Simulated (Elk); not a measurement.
**Se (Pm-3m): loss function against momentum transfer**

```yaml
crystal:
  lattice:
    - [2.81056, 0.00000, 0.00000]
    - [0.00000, 2.81056, 0.00000]
    - [0.00000, 0.00000, 2.81056]
  atoms:
    - { symbol: Se, position: [0.00000, 0.00000, 0.00000] }
```

Unless marked otherwise, the numbers come from LDA, all-electron APW+lo in Elk 11.2.3 with local patches, scalar-relativistic. k mesh 8×8×8, line width of 0.190 eV, RKmax 7.5. Cell and positions are as listed in the database, not relaxed. This phase needn't be the one found at ambient conditions.

Random-phase approximation with local fields up to 1.8 bohr⁻¹ and an energy cutoff (emaxrf) of 41 eV, q along [100], window to 30 eV, curves smoothed by a further Gaussian of 0.3 eV.

(1) Where does the highest loss peak inside the window lie at each momentum transfer?

(2) Tabulate −Im 1/ε(q, E).

## Answers

(1) 

| q (Å⁻¹) | peak (eV) | height |
| --- | --- | --- |
| 0.279 | 23.14 | 3.40 |
| 0.559 | 22.06 | 3.44 |
| 0.838 | 23.67 | 3.28 |

The highest peak can change from one feature to another as q grows.

(2) 

| E (eV) | q = 0.28 | q = 0.56 | q = 0.84 |
| --- | --- | --- | --- |
| 0.8 | 0.027 | 0.052 | 0.043 |
| 1.4 | 0.012 | 0.112 | 0.098 |
| 2.0 | 0.014 | 0.047 | 0.130 |
| 2.6 | 0.011 | 0.012 | 0.070 |
| 3.2 | 0.011 | 0.009 | 0.136 |
| 3.8 | 0.013 | 0.011 | 0.058 |
| 4.4 | 0.020 | 0.020 | 0.017 |
| 5.0 | 0.034 | 0.029 | 0.014 |
| 5.6 | 0.081 | 0.031 | 0.021 |
| 6.2 | 0.382 | 0.055 | 0.055 |
| 6.8 | 1.112 | 0.213 | 0.091 |
| 7.4 | 0.402 | 0.872 | 0.112 |
| 8.0 | 0.119 | 0.512 | 0.426 |
| 8.6 | 0.138 | 0.139 | 0.587 |
| 9.2 | 0.199 | 0.153 | 0.168 |
| 9.8 | 0.253 | 0.231 | 0.146 |
| 10.4 | 0.228 | 0.183 | 0.221 |
| 11.0 | 0.358 | 0.188 | 0.198 |
| 11.6 | 0.399 | 0.200 | 0.270 |
| 12.2 | 0.610 | 0.210 | 0.244 |
| 12.8 | 0.542 | 0.214 | 0.218 |
| 13.4 | 0.765 | 0.301 | 0.223 |
| 14.0 | 0.870 | 0.357 | 0.238 |
| 14.6 | 0.833 | 0.538 | 0.264 |
| 15.2 | 0.923 | 0.962 | 0.250 |
| 15.8 | 0.960 | 0.933 | 0.250 |
| 16.4 | 1.136 | 0.987 | 0.278 |
| 17.0 | 1.303 | 1.117 | 0.404 |
| 17.6 | 1.130 | 0.898 | 0.583 |
| 18.2 | 0.882 | 0.764 | 0.990 |
| 18.8 | 2.108 | 1.473 | 1.326 |
| 19.4 | 2.958 | 2.011 | 0.837 |
| 20.0 | 1.838 | 1.155 | 0.495 |
| 20.6 | 0.931 | 0.661 | 0.562 |
| 21.2 | 0.879 | 1.194 | 1.213 |
| 21.8 | 1.550 | 3.091 | 1.664 |
| 22.4 | 2.544 | 3.003 | 2.129 |
| 23.0 | 3.349 | 2.490 | 2.470 |
| 23.6 | 2.759 | 2.503 | 3.280 |
| 24.2 | 1.353 | 2.430 | 2.568 |
| 24.8 | 1.046 | 1.646 | 1.563 |
| 25.4 | 1.025 | 1.155 | 1.402 |
| 26.0 | 0.996 | 1.061 | 1.545 |
| 26.6 | 1.137 | 0.949 | 1.679 |
| 27.2 | 1.010 | 1.066 | 1.688 |
| 27.8 | 0.778 | 0.878 | 1.419 |
| 28.4 | 0.623 | 0.621 | 1.116 |
| 29.0 | 0.513 | 0.540 | 0.691 |
| 29.6 | 0.421 | 0.382 | 0.536 |

Keep in mind: coarse k mesh; this read-out of Elk was held against a second program or published values on a few crystals only; spectra summed at the mesh points alone; local fields cut at few waves; the k mesh is coarse, so small wiggles aren't features, and a higher peak can lie above the window.

Cost: 3 timed runs behind this needed 13 s of wall time each, on one thread of Arm Neoverse V2. Launch command: `OMP_NUM_THREADS=1 elk`. The hosts were shared with other jobs.
